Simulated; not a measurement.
Strain response of TlBr

Level of theory: DFT PBEsol, scalar-relativistic, plane waves, PAW. (420 eV cutoff, 6×6×4 k-mesh, Gaussian smearing of 0.02 eV, no spin polarisation)

Starting point, cell and atoms relaxed:

```
Tl Br
1.0
     3.27996    3.27996    0.00000
    -3.27996    3.27996    0.00000
     0.00000    0.00000    6.55992
Tl Br
2 2
Direct
  0.00000 0.00000 0.00000
  0.50000 0.50000 0.50000
  0.50000 0.50000 0.00000
  0.00000 0.00000 0.50000
```

Deformation: all cell vectors scaled alike, the atoms relaxed, all within the symmetry that the strain leaves. Energies are extrapolated to zero smearing. Gaps are Kohn–Sham gaps over the whole zone.

Spin-orbit coupling is left out, which matters for the bands and energies of heavy elements.

```tsv
strain (%)	ΔE (meV/atom)	a (Å)	b (Å)	c (Å)	gap (eV)
-3.0	21.7	4.499	4.499	6.363	1.43
-2.0	9.3	4.546	4.546	6.429	1.57
-1.0	2.3	4.592	4.592	6.494	1.71
+0.0	0.0	4.639	4.639	6.560	1.83
+1.0	1.9	4.685	4.685	6.626	1.95
+2.0	7.5	4.731	4.731	6.691	2.06
+3.0	16.3	4.778	4.778	6.757	2.16
```

Problem. What stiffness (1/V) d²E/dε² at zero strain does a cubic fit over all points give?

Solution. A cubic fit gives (1/V) d²E/dε² = 192 GPa at zero strain (nine times the bulk modulus at fixed shape).

Problem. How fast does the gap move with strain on either side?

Solution. 126 meV per percent on the compressed side and 117 meV per percent on the stretched side.

This rock-salt form isn't the usual stable structure of the compound.

Time and hardware: 14 of the runs behind this (inputs of 4 atoms) took 8.4 to 27 s of wall time each (median 17 s), on one thread (processor not recorded). The program was a development build.
